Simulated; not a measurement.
CdPd: stiffness from a series of strains

```
CELL_PARAMETERS angstrom
3.02760 0.00000 0.00000
0.00000 3.02760 0.00000
0.00000 0.00000 3.63100
ATOMIC_POSITIONS crystal
Cd 0.00000 0.00000 0.00000
Pd 0.50000 0.50000 0.50000
```

Atoms are numbered in the order listed.

The cell is COD entry 1524979, as deposited and not checked against the literature; nothing was relaxed.

Spin polarisation is left out, and whether a magnetic state lies lower isn't shown here.

The calculation used an electronic-structure code, DFT, PBEsol, all-electron LAPW, scalar-relativistic.

Settings: a Γ-centred 11×11×9 k mesh, Fermi–Dirac smearing of 0.05 eV, basis error target 0.5 meV/atom, no spin polarisation.

The strain is applied along the Cartesian axes of the cell as listed (γ is the engineering shear, twice εxy = εyz = εzx). Fractional coordinates are held (clamped ions).

σ is the change of stress from the unstrained cell, whose pressure is -1.41 GPa (positive in compression); in σ tension is positive, so slopes are stress–strain coefficients at that pressure. In a metal the k mesh adds noise.

Only quantities that a quadratic follows smoothly over the whole series are listed; rougher ones are left out.

```tsv
γ	σxy (GPa)	σyz (GPa)
-0.0200	-1.23	-1.72
-0.0100	-0.59	-0.81
0.0000	0.00	0.00
0.0200	0.96	1.43
```

(1) Fit the series and read off the stiffness at zero strain.

(2) One run, at γ = 0.0100, is withheld. Predict its row.

Results:

(1) Least-squares fits y = p0 + p1 x + p2 x² to the rows give σxy (GPa): p1 = 54.8, p2 = -330; σyz (GPa): p1 = 78.6, p2 = -370.

(2) The fits give 0.51, 0.75; the run gave 0.53, 0.75.

Cost: 5 timed runs behind this (inputs of 2 atoms) took 75 s to 1.8 min of wall time each (median 1.7 min), on one thread of Arm Neoverse N1 or Arm Neoverse V1. Launch command: `dft run input.yaml --threads 1 --pin off --max-ram 3072MiB --backend cpu --events-out ev --progress --plain --runs-dir out`. The hosts were shared, so the times are rough. The program was a development build.
